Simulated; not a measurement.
Write the native input for the program that does the following.

| Property | Result |
| --- | --- |
| Task | relaxation of cell and atoms |
| Functional | PBEsol |
| Potentials or basis | built-in PAW |
| Cutoff | 420 eV (not typed: the program's choice for these potentials) |
| k mesh | 9 × 9 × 5 |
| Occupations | fermi-dirac, width 0.05 eV |
| Spin | no spin polarisation |
| Target pressure | 20 GPa |
| Target pressure (GPa) | 20 |

Pb:

```xyz
2
Lattice="3.4800 0.0000 0.0000 -1.7400 3.0138 0.0000 0.0000 0.0000 5.5900" Properties=species:S:1:pos:R:3 pbc="T T T"
Pb    1.7400    1.0046    4.1925
Pb    0.0000    2.0092    1.3975
```

This isn't the form of Pb at room conditions, which is fcc.

One way to write it, as run:

input.yaml

```yaml
crystal:
  lattice:
    - [3.48, 0.0, 0.0]
    - [-1.74, 3.0137684052, 0.0]
    - [0.0, 0.0, 5.59]
  atoms:
    - { symbol: Pb, position: [0.6666666667, 0.3333333333, 0.75] }
    - { symbol: Pb, position: [0.3333333333, 0.6666666667, 0.25] }
hamiltonian:
  xc: pbesol
  pseudopotentials: { kind: paw }
kpoints:
  mp_grid: { grid: [9, 9, 5] }
scf:
  occupations: { method: fermi_dirac, width: 0.05 }
output:
  forces: true
  stress: true
  eigenvalues: true
relax:
  f_tol: 0.01
  max_steps: 40
  cell: { stress_tol: 0.05, p_target: 20.0 }
```

Potentials or basis: built-in PAW.

The run is started by

```sh
$ dft run input.yaml --threads 2 --pin off --max-ram 5632MiB --backend cpu --events-out ev --progress --plain --runs-dir out
```

Results of the run:

| Quantity | Value |
| --- | --- |
| Relaxed volume | 23.62 Å³/atom |
| Relaxed cell | a = 3.183 Å, b = 3.183 Å, c = 5.382 Å, α = 90.00°, β = 90.00°, γ = 120.00° |
| Space group after relaxing (to 0.05 Å) | P6_3/mmc (No. 194) |
| Energy change on relaxing (the enthalpy is what falls) | +293.8 meV/atom |
| Ionic steps | 8 |
| Pressure after relaxing | 20.0 GPa |
| Band gap on the k mesh | none (metal or under the smearing width) |

Caveat: the volume moved by over 15 %; the plane-wave basis is chosen anew once the cell has moved, so the energies of steps on either side of that aren't comparable; the PAW data sets come from PBE, with cores solved anew for the run's functional, which leaves a small shift of forces and pressure.

Wall time 7.6 s on 2 threads of Arm Neoverse V2, with other jobs on the host, peak memory 0.34 GiB.
